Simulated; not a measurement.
Debugging an equation of state with a fit of CdS, space group F-43m (unnamed code through its Python package).

`cds.py`
```python
'''Bulk modulus of CdS from an E(V) curve.'''

from dataclasses import dataclass

import dft as az
import numpy as np


@dataclass(frozen=True)
class Settings:
    smearing: str = 'mv'
    xc: str = 'pbe'
    dispersion: str = 'd3bj'
    cutoff_ev: int = 550
    kgrid: tuple[int, ...] = (6, 6, 6)


cfg = Settings()

vectors0 = np.array([
    [0.0, 2.9165, 2.9165],
    [2.9165, 0.0, 2.9165],
    [2.9165, 2.9165, 0.0],
])
sites = [
    ('Cd', (0.0, 0.0, 0.0)),
    ('S', (0.25, 0.25, 0.25)),
]


def on_lattice(cell):
    crystal = az.Crystal(lattice=az.Lattice.of(cell))
    for symbol, position in sites:
        crystal = crystal.atom(symbol, position)
    return crystal

# scale the volume, keep shape and fractions
volumes, energies, pressures = [], [], []
for scale in np.linspace(0.9, 1.1, 9):
    cell = vectors0 * scale ** (1 / 3)
    job = (
        on_lattice(cell).calculation()
        .pseudopotentials('paw')
        .occupations(cfg.smearing)
        .functional(cfg.xc, dispersion=cfg.dispersion)
        .basis(cfg.cutoff_ev)
        .kpoints(*cfg.kgrid)
        .stress()
    )
    report = job.run(threads=1, backend='cpu').report
    volumes.append(abs(np.linalg.det(cell)) / len(sites))
    energies.append(report['free_energy_ev'] / len(sites))
    pressures.append(np.trace(report['stress_gpa']) / 3)
    print(f'V = {volumes[-1]:8.4f} A^3/atom  F = {energies[-1]:.5f} eV/atom  P = {pressures[-1]:8.3f} GPa')

# third-order Birch-Murnaghan: a cubic in V^(-2/3)
x = np.array(volumes) ** (-2 / 3)
poly = np.polynomial.Polynomial.fit(x, energies, 3).convert()
roots = poly.deriv().roots()
x0 = min((r.real for r in roots if abs(r.imag) < 1e-9 and poly.deriv(2)(r.real) > 0), key=lambda r: abs(r - x.mean()))
v0 = x0 ** -1.5
b0 = 4 / 9 * poly.deriv(2)(x0) * v0 ** (-7 / 3) * 160.21766
b1 = 4 + 2 / 3 * x0 * poly.deriv(3)(x0) / poly.deriv(2)(x0)
print(f'V0 = {v0:.4f} A^3/atom, B0 = {b0:.1f} GPa, dB/dP = {b1:.2f}')
```

```console
$ python cds.py
Traceback (most recent call last):
  File "cds.py", line 44, in <module>
    .occupations(cfg.smearing)
     ~~~~~~~~~~~^^^^^^^^^^^^^^
  ...
dft.errors.InputError: .occupations('mv'): not one of fermi_dirac, gaussian, methfessel_paxton, cold, fixed, tetrahedron, tetrahedron_uncorrected, explicit  [scf.occupations.method]
$ echo $?
1
```
(Library frames cut from the traceback.)

What is wrong, and how is it mended?

The fault: the smearing's name isn't one that the program knows. The correction:

```diff
--- before
+++ after
@@ -10,3 +10,3 @@
 class Settings:
-    smearing: str = 'mv'
+    smearing: str = 'cold'
     xc: str = 'pbe'
```

With that change:

```console
$ python cds.py
V =  22.3269 A^3/atom  F = -4579.14323 eV/atom  P =    8.886 GPa
V =  22.9471 A^3/atom  F = -4579.17264 eV/atom  P =    6.369 GPa
V =  23.5673 A^3/atom  F = -4579.19296 eV/atom  P =    4.181 GPa
V =  24.1875 A^3/atom  F = -4579.20537 eV/atom  P =    2.277 GPa
V =  24.8077 A^3/atom  F = -4579.21091 eV/atom  P =    0.620 GPa
V =  25.4279 A^3/atom  F = -4579.21045 eV/atom  P =   -0.822 GPa
V =  26.0481 A^3/atom  F = -4579.20478 eV/atom  P =   -2.079 GPa
V =  26.6682 A^3/atom  F = -4579.19457 eV/atom  P =   -3.172 GPa
V =  27.2884 A^3/atom  F = -4579.18040 eV/atom  P =   -4.124 GPa
V0 = 25.0641 A^3/atom, B0 = 58.9 GPa, dB/dP = 4.58
```

What to keep in mind:
- Total energies depend on the potentials; only differences at equal settings carry meaning.
- Pressure is positive in compression.
- The starting cell is as deposited in a crystallographic database; the results hold for this polymorph, which needn't be the stable one.
- The whole script took 12 s on 1 thread of Arm Neoverse V2, on a shared host, peak memory 0.39 GiB.
